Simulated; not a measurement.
**ZnF2: a single-point run**

Aim: a sound single-point run of ZnF2. The structure is shown as the input types it.

Computed with an electronic-structure code (Kohn-Sham DFT, with the functional, basis and potentials that each input names (as first typed), unless a step's input says otherwise).

4 further runs of the same task are left out: 4 set aside as unsound or not needed.

**Experimental background.**

**Q: What are the cell and the bond lengths of the ordinary phase?**

A: At ambient pressure $\mathrm{ZnF_2}$ has the tetragonal rutile structure, $P4_2/mnm$. An experimental cell quoted from earlier work has $a = 4.704$ Å and $c = 3.134$ Å at 1 atm [6]. Reference works give $4.7034$ and $3.1335$ Å [8], and $4.72$ and $3.14$ Å [7].

Each zinc has two shorter and four longer bonds to fluorine, compiled as $2.019$ and $2.040$ Å [2], or as $2.012 \pm 0.01$ and $2.046 \pm 0.007$ Å [3]. An old compiled value gives one distance, $2.05$ Å [1], which does not resolve the two sets.

Compiled densities are $4.95$ [14], $4.9$ [12] and $4.84$ g/cm³ [13]. The first fits the cell of [6]; the last is an old value and falls below the X-ray density.

**Q: How does temperature affect a comparison of the cell?**

A: The compiled linear expansion coefficients at room temperature are $11.3 \times 10^{-6}$ /K along the principal axis ($c$) and $8.6 \times 10^{-6}$ /K perpendicular to it [11]. Expansion weakens on cooling, so a room-temperature cell edge exceeds its low-temperature length by only about 0.1 %. Zero-point motion adds a further small expansion relative to a static calculation.

**Q: What is known of the energetics?**

A: The compiled formation enthalpy of the solid from the elements is $-764.4$ kJ/mol [4]; $-182.7$ kcal/mol at 298 K [5] is the same figure in other units. At 0 K it becomes $-182.06$ kcal/mol [5], the better one to set beside a calculation. It still contains zero-point energy, without which it would be more negative by something like 1 kcal/mol.

The lattice energy relative to gaseous ions, from a Born-Haber cycle with older thermochemical data, is $718.3$ kcal/mol [16]. The compiled heat capacity at 298 K is $65.6$ J/(mol K) [9], and the standard entropy is $73.7$ J/(mol K) [10].

**Q: What happens under pressure?**

A: Earlier work found that the rutile form changes to a $\mathrm{CaCl_2}$-type structure at about 4.5 GPa [6]. Raman scattering on anhydrous powder in a diamond anvil cell at room temperature confirms the next step, to the $\mathrm{HP\text{-}PdF_2}$ type, at $10.4$ GPa [6]. Two further transitions were identified, to an $\mathrm{HP1\text{-}AgF_2}$ type at 30 GPa and a $\mathrm{PbCl_2}$ type at 44 GPa, with support from density functional calculations [6].

The change at 30 GPa is gradual; bands at $355$ and $420$ cm⁻¹ at that pressure then stiffen more slowly on compression [6]. These two frequencies belong to the high-pressure phases, not to rutile.

**Q: Is there a core-level measurement?**

A: X-ray photoelectron spectroscopy puts the F 1s level of $\mathrm{ZnF_2}$ at about $684.1$ eV, with C 1s set to $284.8$ eV [15]. The fluoride was part of the layer formed on a zinc battery electrode, whose unsputtered top also held $\mathrm{CF_3}$ species and a little zinc phosphate [15], so the value is not that of a pure crystal.

Sources

[1] a printed reference work, on interionic distances and crystal radii in ionic crystals
[2] a printed reference work, on interatomic distances in binary inorganic crystal structures
[3] a printed reference work, on local distortions in rutile-type oxides and fluorides
[4] a printed reference work, on standard thermochemical data of inorganic substances
[5] a printed reference work, on thermochemical properties of yttrium and zinc compounds
[6] "High-pressure phase transitions of zinc difluoride up to 55 GPa" (2019, arXiv:1912.01850)
[7] a printed reference work, on lattice constants of simple ionic crystals
[8] a printed reference work, on crystal structure types of inorganic solids
[9] a printed reference work, on thermochemical properties of inorganic compounds
[10] a printed reference work, on thermochemical data of inorganic compounds, organic names
[11] a printed reference work, on linear thermal expansion coefficients of inorganic compounds
[12] a printed reference work, on physical constants and phase-change enthalpies of inorganic compounds
[13] a printed reference work, on structure, density and energy gaps of inorganic compounds
[14] a printed reference work, on thermochemical and physical properties of inorganic compounds
[15] "Regulating interfacial reaction through electrolyte chemistry enables gradient interphase for low-temperature zinc metal batteries" (2023, doi:10.1038/s41467-023-41276-9)
[16] a printed reference work, on lattice energies of ionic metal halides

The runs below aren't set against these values.

## (1) The system as given

It takes space group P4_2/mnm (No. 136, tetragonal). Conventional cell: a = 4.717 Å, b = 4.717 Å, c = 3.129 Å, α = 90.00°, β = 90.00°, γ = 90.00°. Zn (site symmetry mmm) has 6 F at 2.03 to 2.04 Å as nearest neighbours. F (site symmetry m2m) has 3 Zn at 2.03 to 2.04 Å as nearest neighbours.

Structure file:

```cif
data_structure
_symmetry_space_group_name_H-M 'P4_2/mnm'
_symmetry_Int_Tables_number 136
_cell_length_a 4.7172
_cell_length_b 4.7172
_cell_length_c 3.1287
_cell_angle_alpha 90.000
_cell_angle_beta 90.000
_cell_angle_gamma 90.000
_cell_volume 69.62
loop_
_atom_site_label
_atom_site_type_symbol
_atom_site_symmetry_multiplicity
_atom_site_Wyckoff_symbol
_atom_site_fract_x
_atom_site_fract_y
_atom_site_fract_z
_atom_site_occupancy
Zn1 Zn 2 a 0.50000 0.50000 0.50000 1
F1 F 4 f 0.69616 0.69616 0.00000 1
```

## (2) Input and run

input.yaml reads:

```yaml
crystal:
  lattice:
    - [4.7171584267, 4.7171584267, 0.0]
    - [-4.7171584267, 4.7171584267, 0.0]
    - [0.0, -4.7171584267, 6.2573005478]
  atoms:
    - { symbol: Zn, position: [0.625, 0.125, 0.25] }
    - { symbol: Zn, position: [0.875, 0.375, 0.75] }
    - { symbol: Zn, position: [0.125, 0.625, 0.25] }
    - { symbol: Zn, position: [0.375, 0.875, 0.75] }
    - { symbol: Zn, position: [0.0, 0.0, 0.0] }
    - { symbol: Zn, position: [0.25, 0.25, 0.5] }
    - { symbol: Zn, position: [0.5, 0.5, 0.0] }
    - { symbol: Zn, position: [0.75, 0.75, 0.5] }
    - { symbol: F, position: [0.6961638919, 0.0, 0.0] }
    - { symbol: F, position: [0.9461638919, 0.25, 0.5] }
    - { symbol: F, position: [0.1961638919, 0.5, 0.0] }
    - { symbol: F, position: [0.4461638919, 0.75, 0.5] }
    - { symbol: F, position: [0.625, 0.8211638919, 0.25] }
    - { symbol: F, position: [0.875, 0.0711638919, 0.75] }
    - { symbol: F, position: [0.125, 0.3211638919, 0.25] }
    - { symbol: F, position: [0.375, 0.5711638919, 0.75] }
    - { symbol: F, position: [0.3038361081, 0.0, 0.0] }
    - { symbol: F, position: [0.5538361081, 0.25, 0.5] }
    - { symbol: F, position: [0.8038361081, 0.5, 0.0] }
    - { symbol: F, position: [0.0538361081, 0.75, 0.5] }
    - { symbol: F, position: [0.625, 0.4288361081, 0.25] }
    - { symbol: F, position: [0.875, 0.6788361081, 0.75] }
    - { symbol: F, position: [0.125, 0.9288361081, 0.25] }
    - { symbol: F, position: [0.375, 0.1788361081, 0.75] }
basis:
  ecutwfc: 420
  xc_grid: 2
kpoints:
  mp_grid: { grid: [2, 2, 2], shift: [0.0, 0.0, 0.0] }
hamiltonian:
  xc: pbesol
  pseudopotentials: { kind: nc }
scf:
  occupations: { method: gaussian, width: 0.02 }
  max_iter: 60
output:
  forces: true
  eigenvalues: true
  stress: true
magnetization:
  spin_polarized: true
  spin_orbit: true
```

Run with:

```sh
dft run input.yaml --threads 8 --pin off --max-ram 14336MiB --backend cpu --events-out ev --progress --plain --runs-dir out
```

Standard output:

```text
Error: 2 input errors — fix all and re-run
  1. inconsistent input (magnetization.spin_orbit, magnetization.noncollinear): true requires noncollinear: true — spin–orbit coupling acts on 2-spinor wavefunctions; set both flags
  2. inconsistent input (magnetization.spin_orbit, hamiltonian.pseudopotentials.kind): true requires a fully-relativistic hamiltonian.pseudopotentials.kind (nc_fr or paw_fr), or kind: all_electron without datasets and paw, which then solves Dirac's equation on LAPW. paw_fr resolves this project's PAW files (source: dft) by j as it reads them
```

It took 0.02 s on 8 threads of Arm Neoverse V2, shared host; peak memory 0.031 GiB.

## (3) Diagnosis

The program refused the input before any cycle. The line that matters: «2 input errors — fix all and re-run 1. inconsistent input (magnetization.spin_orbit, magnetization.noncollinear): true requires noncollinear: true — spin–orbit coupling acts on 2-spinor wavefunctions; set both flags»

The suspect setting: magnetization.spin_orbit is true. Spin-orbit coupling was asked of a set-up that can't carry it.

Remedy: delete magnetization.spin_orbit (the default then holds).

## (4) Again, with the input mended

Level of this run: DFT PBEsol, scalar-relativistic, plane waves, PAW.

Besides the cure, the input differs in hamiltonian.pseudopotentials, scf.max_iter, magnetization.spin_polarized, output requests.

Changes to input.yaml since step 2:

```diff
@@ -37,12 +37,11 @@
   xc: pbesol
-  pseudopotentials: { kind: nc }
 scf:
   occupations: { method: gaussian, width: 0.02 }
-  max_iter: 60
 output:
   forces: true
+  stress: true
   eigenvalues: true
-  stress: true
-magnetization:
-  spin_polarized: true
-  spin_orbit: true
+  write_density: true
+  write_potential: true
+  elf: true
+  volumetric_format: npy
```

Run with:

```sh
dft run input.yaml --threads 8 --pin off --max-ram 14336MiB --backend cpu --events-out ev --progress --plain --runs-dir out
```

From the output:

```text
[...]
Basis set: ecut = 420 eV, 5469 PW (Γ), exchange–correlation on 90×90×108 points (8 copies of the dense FFT grid, shifted against one another)
[...]
k-points: 4 of 8
[...]
SCF iter   1: F=—  HF=-39064.793989 eV  |F-HF|=—  |Δ(HF+E_count)|=         —  Δρ=1.63e-2  dr2=4.46e-1  ethr=1.77e-3  ⟨swp⟩=6.0  Hψ=2101  notcnv=0  defer=3
preconditioner: auto → Resta (q_TF=auto, 2.599 Å⁻¹)  ε∞=5.0  [insulator: Δε(μ)=3.348 eV  Ē_g=15.948 eV  σ=0.020 eV  W_gap=1.00  n_scr=84 (ndim 8)  ℏωp=32.1 eV  f_vac=0.123  D(μ)=0.00/eV (n_scr^D=0)  ε∞_Penn≈5.0]
SCF iter   2: F=—  HF=-39064.658662 eV  |F-HF|=—  |Δ(HF+E_count)|=   1.35e-1  Δρ=2.14e-3  dr2=4.82e-3  ethr=2.14e-4  ⟨swp⟩=2.0  Hψ=994  notcnv=0  defer=71
[...]
SCF iter   6: F=—  HF=-39064.659435 eV  |F-HF|=—  |Δ(HF+E_count)|=   2.20e-6  Δρ=3.19e-5  dr2=1.82e-6  ethr=2.02e-9  ⟨swp⟩=2.0  Hψ=793  notcnv=0  defer=71
SCF iter   7: F=-39064.659435 eV  HF=-39064.659435 eV  |F-HF|=7.62e-8  |Δ(HF+E_count)|=   1.47e-7  Δρ=5.25e-6  dr2=5.79e-8  ethr=4.81e-11  ⟨swp⟩=11.5  Hψ=4099  notcnv=0
[...]
SCF converged after 7 iterations
Free energy (F): -39064.659435 eV
[...]
E sigma→0 (E₀):  -39064.659435 eV
Fermi energy:    5.271616 eV
[...]
  P = ⅓ Tr σ = -0.0049 GPa (-0.049 kbar)
[...]
```

Run time: 1.7 s. Hardware: 8 threads of Arm Neoverse V2, shared host; peak memory 0.91 GiB.

Density in a lattice plane of the grid's cell (edges 6.67 and 6.67 Å, at 0.000 of the third edge), which holds Zn and F.

Ten even steps from '0' (0.02 e/Å³) to '9' (46.56 e/Å³):
```
310000011000000011000001
000000000000000000000000
000000000000000000000000
000000000000000000000000
000000000000000000000000
000000000000000000000000
000000000000000000000000
000000000000000000000000
000011000001310000011000
000022100004940000122000
000011000001310000011000
000000000000000000000000
000000000000000000000000
000000000000000000000000
000000000000000000000000
000000000000000000000000
000000000000000000000000
000000000000000000000000
310000011000000011000001
940000122000000022100004
```
Columns run along the first of these edges and rows up along the second, over one cell in 24 and 20 even steps from the bottom left corner. Atoms in the plane (fractional): Zn at (0.00, 0.00), Zn at (0.50, 0.50), F at (0.70, 0.00), F at (0.20, 0.50), F at (0.30, 1.00), F at (0.80, 0.50).

ELF in the same plane.

Values, 12 rows by 12 columns:
```
0.05 0.12 0.21 0.80 0.81 0.49 0.04 0.49 0.82 0.80 0.21 0.13
0.09 0.06 0.04 0.29 0.33 0.06 0.01 0.06 0.33 0.29 0.04 0.06
0.02 0.01 0.01 0.01 0.01 0.01 0.02 0.01 0.01 0.01 0.01 0.01
0.01 0.06 0.33 0.29 0.04 0.06 0.09 0.06 0.04 0.29 0.33 0.06
0.04 0.49 0.81 0.80 0.21 0.12 0.05 0.12 0.21 0.80 0.82 0.49
0.05 0.67 0.54 0.71 0.32 0.04 0.00 0.04 0.32 0.71 0.54 0.67
0.04 0.49 0.82 0.80 0.21 0.12 0.05 0.12 0.21 0.80 0.81 0.49
0.01 0.06 0.33 0.29 0.04 0.06 0.09 0.06 0.04 0.29 0.33 0.06
0.02 0.01 0.01 0.01 0.01 0.01 0.02 0.01 0.01 0.01 0.01 0.01
0.09 0.06 0.04 0.29 0.33 0.06 0.01 0.06 0.33 0.29 0.04 0.06
0.05 0.13 0.21 0.80 0.82 0.49 0.04 0.49 0.81 0.80 0.21 0.12
0.00 0.04 0.32 0.71 0.54 0.67 0.05 0.67 0.54 0.71 0.32 0.04
```
Columns run along the first of these edges and rows up along the second, over one cell in 12 and 12 even steps from the bottom left corner. Atoms in the plane (fractional): Zn at (0.00, 0.00), Zn at (0.50, 0.50), F at (0.70, 0.00), F at (0.20, 0.50), F at (0.30, 1.00), F at (0.80, 0.50).

Both are smooth fields of the valence electrons: close to the nuclei they are not physical.

Outside the cores ELF peaks at 0.83 in the shell around F, 0.6 Å from F; 0.83 beside F, off the lines to its neighbours, 0.6 Å from F.

## (5) Results

| quantity | value |
| --- | --- |
| first try | refused |
| cause | spin-orbit request without its set-up |
| second try | converged, 7 SCF cycles |
| energy (zero set by the potentials) | -39064.6594 eV |
| pressure | 0.00 GPa |
| gap on the mesh | 3.45 eV |
| largest force | 0.000 eV/Å |

**Reading.** The second try converges in 7 SCF cycles.

The gaps are Kohn-Sham values of a semilocal functional, not quasiparticle or optical gaps. Such gaps usually fall short of the measured ones.
